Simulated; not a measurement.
Runs of the program on TiFe. Symmetry: Pm-3m, No. 221, cubic system. The conventional cell has a = 2.976 Å, b = 2.976 Å, c = 2.976 Å, α = 90.00°, β = 90.00°, γ = 90.00°. Fe (site symmetry m-3m) is surrounded by 8 Ti at 2.58 Å. Ti (site symmetry m-3m) has 8 Fe at 2.58 Å as nearest neighbours.

| task | level | cell | cutoff (eV) | gap on the mesh (eV) | pressure (GPa) | moment (μB) | relaxed volume (Å³/atom) |
| --- | --- | --- | --- | --- | --- | --- | --- |
| relaxation of cell and atoms | HSE03 | relaxed | 420 | none | 0.0 | 0.78 | 14.64 |
| single point | r2SCAN50 | as given | 500 | none | 22.7 | (b) | - |
| single point | r2SCANh | as given | 500 | none | (a) | 0.26 | - |
| relaxation of cell and atoms | PBEsol0 | relaxed | 420 | 0.38 | 0.0 | 0.00 | 13.15 |

Alike in all rows: potentials or basis built-in PAW; spin collinear, ferromagnetic start; k mesh 5 × 5 × 5; smearing fermi-dirac 0.05 eV; the mesh is coarse, so values aren't converged.

Task: Fill in the values left out.

Result: (a) 5.3; (b) 0.29.

Caveats: all runs use coarse meshes; the magnetic or orbital state may not be the lowest; the PAW data sets come from PBE, with cores solved anew for the run's functional, which leaves a small shift of forces and pressure; the starting moments weren't kept; the plane-wave basis is chosen anew once the cell has moved, so the energies of steps on either side of that aren't comparable (some runs); the thresholds are loose for stress (some runs); the volume moved by +11 % from the deposited cell, more than functionals usually miss (some runs); so large a pressure means that the cell lies far from this level's equilibrium, or that cutoff or potentials fall short (some runs).

A k mesh can miss the band edges.

A gap of «none» marks a metal or a gap under the smearing width.

Wall time of the runs with 2 atoms in the input: r2SCANh single point, 21 s; r2SCAN50 single point, 50 s; PBEsol0 cell relaxation, 86 s; HSE03 cell relaxation, 3.7 min. They ran on 2 threads of various Intel Xeon processors. Launch command: `dft run input.yaml --threads 2 --pin off --max-ram 5632MiB --backend cpu --events-out ev --progress --plain --runs-dir out`. The times give a sense of scale, and aren't a controlled comparison. The hosts were shared with other jobs. The program was a development build.
